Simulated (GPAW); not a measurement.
**SrAlGeH in GPAW: convergence with convergence criteria**

SrAlGeH:

```
Sr Ge Al H
1.0
     4.26579    0.00000    0.00000
    -2.13290    3.69428    0.00000
     0.00000    0.00000    4.96727
Sr Ge Al H
1 1 1 1
Cartesian
  0.0000 2.4629 0.0229
  2.1329 1.2314 2.7881
  0.0000 0.0000 2.2753
  0.0000 0.0000 0.5228
```

The cell comes from a database or a generator and needn't be the stable form of this composition.

| Item | Value |
| --- | --- |
| Program | GPAW 26.7.0 |
| Task | convergence study |
| Functional | RPBE |
| Potentials or basis | the program's PAW data sets (release 1.2.1) made for this functional |
| Cutoff | 600 eV |
| Basis | pw |
| k mesh | 6 × 6 × 4 |
| Occupations | fermi-dirac, width 0.05 eV |
| Spin | no spin polarisation |

These are the settings of the first run; the series varies convergence criteria, with any setting tied to it.

Hardware: 1 thread of Arm Neoverse V1, with other jobs on the host.

```tsv
convergence criteria	energy less the tightest run, at zero smearing (meV/atom)	SCF cycles	CPU time (s)	peak memory (GiB)
density=0.001 energy=0.01 eigenstates=0.0001	0.00	7	16	0.19
default	0.00	9	20	0.19
density=1e-05 energy=1e-05	0.00	10	21	0.19
density=1e-05 forces=0.0001	0.00	11	23	0.19
density=1e-06 energy=1e-06 eigenstates=1e-10	0.00	12	26	0.19
```

Against the tightest run, the energy stays within 1 meV/atom from density=0.001 energy=0.01 eigenstates=0.0001 on. The tightest run that finished is the yardstick and may itself not be fully converged.
